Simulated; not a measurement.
## Calculated 35Cl nuclear quadrupole resonance for SnCl₄

Cell: a computed structure from the Materials Project (it need not be an observed phase), atoms as given.

Space group P2_1/c (No. 14); a = 9.9677, b = 6.7874, c = 10.0888 Å, β = 102.99°.

```
site  Wyckoff  site symmetry       x       y       z
  Sn       4e              1  0.2519  0.9241  0.1289
 Cl5       4e              1  0.3086  0.0838  0.9483
 Cl9       4e              1  0.4379  0.5728  0.8112
Cl13       4e              1  0.1894  0.8952  0.5695
Cl17       4e              1  0.0711  0.4156  0.6891
```

One atom of each set is listed.

Level of theory: DFT, PBE, plane waves and PAW, scalar-relativistic, 420 eV cutoff, Γ-centred 3×4×3 k-points, Fermi–Dirac smearing 0.02 eV.

35Cl: I = 3/2, Q = -81.12 mb (year-2017 value). Static lattice, zero field.

**Question.** At which frequencies do the 35Cl NQR lines lie?

**Answer.** For I = 3/2 there is one line, ν = (|C_Q|/2)(1 + η²/3)^½.

```
site  atoms  V_zz (10²¹ V/m²)  C_Q (MHz)     η  line frequencies (MHz)
 Cl5      4              25.5      -49.9  0.02                    25.0
 Cl9      4              25.3      -49.7  0.01                    24.9
Cl13      4              25.5      -49.9  0.01                    25.0
Cl17      4              25.0      -49.1  0.01                    24.5
```

**Question.** And for Cl-37 (I = 3/2, Q = -63.93 mb) on Cl5?

**Answer.** C_Q scales with Q to -39.4 MHz, with lines at 19.7 MHz.

At Cl5, Cl9, Cl13 and Cl17 V_zz points along its bond to Sn (within 1°) in each case.

The largest force is 0.3 eV/Å, so the atoms aren't at the calculated equilibrium and relaxing them would move these values. Without spin–orbit coupling (the program notes it for Sn) the gradients can shift by some per cent, and by up to a factor of two, as the program warns.

The run took 1.9 min of wall time (1.9 min of CPU time) and 1.2 GiB at its peak, on 1 thread of Arm Neoverse V1 (aarch64; 8 cores open to the job, memory cap 3.0 GiB, no GPU), a shared host with a load of 0.9 a core.
